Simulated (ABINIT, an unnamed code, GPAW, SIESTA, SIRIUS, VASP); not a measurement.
BiO: programs and potentials compared

```
CELL_PARAMETERS angstrom
1.99990 1.15464 3.12233
-1.99990 1.15464 3.12233
0.00000 -2.30928 3.12233
ATOMIC_POSITIONS crystal
Bi 0.00727 0.00727 0.00727
O 0.26773 0.26773 0.26773
```

The cell comes from a database or a generator and needn't be the stable form of this composition.

Alike in all runs: task single point; functional PBEsol; k mesh 8 × 8 × 8; occupations fermi-dirac, width 0.05 eV; no spin polarisation; no spin-orbit coupling. Pressure is positive in compression and, in plane waves, holds the error of the finite cutoff.

| program and potentials | plane-wave cutoff (eV) | notes | pressure (GPa) |
| --- | --- | --- | --- |
| GPAW, PAW data sets generated for this functional | 800 | - | ? |
| VASP, PBE PAW files Bi_d, O, 520 eV | 520 | potentials made for PBE | -2.90 |
| SIESTA, files PseudoDojo sr-pbesol-0.4.1-standard, DZP (energy shift 0.003 Ry; two zetas on semicore shells) | - | atomic basis | -0.65 |
| SIRIUS, PseudoDojo 0.4.1 PBEsol standard (scalar relativistic) | 1152 | - | -2.61 |
| unnamed code, all-electron LAPW, scalar-relativistic | - | - | -2.90 |
| ABINIT, PseudoDojo NC SR PBEsol v0.4.1 standard | 1143 | - | -2.61 |

Estimate from the other rows what the run with GPAW, PAW data sets generated for this functional gave.

Pressure -3.15 GPa. The other rows, which needn't bracket it: pressure -2.90 to -0.65.

How long it took:

- GPAW: on 1 thread of an Arm Neoverse V2, started by `gpaw-setup -f PBEsol Bi O; OMP_NUM_THREADS=1 python run.py`.
- VASP: on 1 core of an Intel Xeon Platinum 8259CL (Skylake/Cascade Lake), started by `mpirun -np 1 vasp_std > vasp.out`.
- SIESTA: on 1 thread of an Intel Xeon Platinum 8488C (Sapphire Rapids), started by `siesta BiO.fdf > BiO.out 2>&1`.
- SIRIUS: on 1 thread of an AMD EPYC 7R43 (Zen 3).
- unnamed code: 51 s of wall time on 1 thread of an Arm Neoverse V1, started by `dft run input.yaml --threads 1 --pin off --max-ram 3072MiB --backend cpu --events-out ev --progress --plain --runs-dir out`.
- ABINIT: on 1 thread of an Arm Neoverse V2, started by `abinit run.abi > log 2>&1`.

Each time is that of a single run on a shared host, so it is rough. A run may also have computed things that aren't shown. The unnamed code was a development build.
